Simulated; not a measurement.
The cell is COD entry 1509537, as deposited and not checked against the literature; nothing was relaxed. The listed cell was then made from it by scaling, straining or moving an atom.

An input for ScAg: DFT, PBE, all-electron LAPW, scalar-relativistic.

```yaml
crystal:
  lattice:
    - [3.3619434972, 0.0, 0.0]
    - [0.0, 3.3619434972, 0.0]
    - [0.0, 0.0, 3.51436]
  atoms:
    - { symbol: Sc, position: [0.5, 0.5, 0.5] }
    - { symbol: Ag, position: [0.0, 0.0, 0.0] }
kpoints:
  mp_grid: { grid: [12, 12, 12] }
scf:
  occupations: { method: fermi_dirac, width: 0.03 }
hamiltonian:
  xc: pbe
  pseudopotentials: { kind: all_electron, lapw: { basis_error: 0.001 } }
output:
  forces: true
  stress: true
  eigenvalues: true
```

Set-up and iterations as logged by the program (the results part is left out, to be predicted):

```
LAPW: plane waves up to 7.507 Å⁻¹, error target 1.0e-3 eV per atom; small_component_spin mean_spin; Sc in spheres of 1.440 Å, 11 of its electrons in bands, Dirac shells []; Ag in spheres of 1.516 Å, 19 of its electrons in bands, Dirac shells []
Engine: dft
Pseudopotentials: kind: all_electron
Pseudopotential: Sc, LAPW, valence charge 11, Koelling and Harmon's equation, gaussian nucleus
Pseudopotential: Ag, LAPW, valence charge 19, Koelling and Harmon's equation, gaussian nucleus
Functional definition: PBE
  parameter kappa = 0.804
  parameter beta = 0.06672455060314922
  exchange = pbe_x(kappa = kappa, mu = beta*pi^2/3)
  correlation = pbe_c(beta = beta)
Crystal: 2 atoms, lattice volume = 39.722 Å³
Basis set: ecut = 214.71005224619242 eV, 265 PW (Γ), exchange–correlation at level 2
Bands: 19, of which v1, the nominal top of the filled ones, is band 15 counted from 1 (14 counted from 0)
Symmetry: 16 space group operations
Space group: P4/mmm (ITA 123), of the structure as read, at distance tolerance 3.4e-5 Å
k-points: 196 of 1728
Non-local potential: Sc, projectors of the file, none
Non-local potential: Ag, projectors of the file, none
Initial density: superposition of atomic densities (chi_scale 0.1, normalization cell, long waves kept (reshape's long-wave potential 0.00 eV rms))
Initial wavefunctions: plane waves of lowest kinetic energy (no species holds an atomic orbital)
Functional: x = pbe(κ = 0.804, μ = 0.2195149727645171), c = pbe(β = 0.06672455060314922)
iter 1 solved again at ethr=8.78e-4 eV; its pass at ethr=1.00e-1 eV (dr2=2.63e-1 eV) is discarded
SCF iter   1: F=—  HF=-165453.290692 eV  |F-HF|=—  |Δ(HF+E_count)|=         —  Δρ=2.55e-2  dr2=2.64e-1  ethr=8.78e-4  ⟨swp⟩=2.1  Hψ=27329  notcnv=0
SCF iter   2: F=—  HF=-165453.152728 eV  |F-HF|=—  |Δ(HF+E_count)|=   1.38e-1  Δρ=2.15e-2  dr2=4.04e-1  ethr=8.78e-4  ⟨swp⟩=3.0  Hψ=13685  notcnv=0
SCF iter   3: F=—  HF=-165452.438404 eV  |F-HF|=—  |Δ(HF+E_count)|=   7.14e-1  Δρ=8.94e-3  dr2=5.13e-2  ethr=8.78e-4  ⟨swp⟩=2.8  Hψ=12045  notcnv=0
SCF iter   4: F=—  HF=-165452.425599 eV  |F-HF|=—  |Δ(HF+E_count)|=         —  Δρ=3.84e-3  dr2=7.22e-3  ethr=1.71e-4  ⟨swp⟩=2.1  Hψ=11789  notcnv=0
the basis was enlarged: its passes take 165.0 KiB over the memory plan, 1 of 1 planned eigensolver slots
SCF iter   5: F=—  HF=-165452.426292 eV  |F-HF|=—  |Δ(HF+E_count)|=   6.94e-4  Δρ=1.91e-3  dr2=3.15e-3  ethr=2.41e-5  ⟨swp⟩=2.0  Hψ=11060  notcnv=0
SCF iter   6: F=—  HF=-165452.425838 eV  |F-HF|=—  |Δ(HF+E_count)|=   4.54e-4  Δρ=7.18e-4  dr2=4.40e-4  ethr=1.05e-5  ⟨swp⟩=2.0  Hψ=11054  notcnv=0
SCF iter   7: F=—  HF=-165452.425589 eV  |F-HF|=—  |Δ(HF+E_count)|=   2.49e-4  Δρ=3.20e-4  dr2=8.75e-5  ethr=1.47e-6  ⟨swp⟩=2.0  Hψ=11048  notcnv=0
iter 8 solved again at ethr=8.28e-9 eV; its pass at ethr=2.92e-7 eV (dr2=2.48e-6 eV) is discarded
SCF iter   8: F=—  HF=-165452.425558 eV  |F-HF|=—  |Δ(HF+E_count)|=   3.04e-5  Δρ=7.94e-5  dr2=2.48e-6  ethr=8.28e-9  ⟨swp⟩=2.1  Hψ=18610  notcnv=0
SCF iter   9: F=—  HF=-165452.425559 eV  |F-HF|=—  |Δ(HF+E_count)|=   5.98e-8  Δρ=1.98e-5  dr2=2.43e-7  ethr=8.28e-9  ⟨swp⟩=2.0  Hψ=11057  notcnv=0
SCF iter  10: F=-165452.425559 eV  HF=-165452.425559 eV  |F-HF|=7.68e-9  |Δ(HF+E_count)|=   1.80e-9  Δρ=5.54e-6  dr2=1.52e-8  ethr=8.11e-10  ⟨swp⟩=2.0  Hψ=11049  notcnv=0
```

(1) What pressure will this run report?

Results:

(1) 1.92 GPa (positive in compression).

Cost: the run behind this (2 atoms in its input) took 41 s on one thread (processor not recorded). The program was a development build.
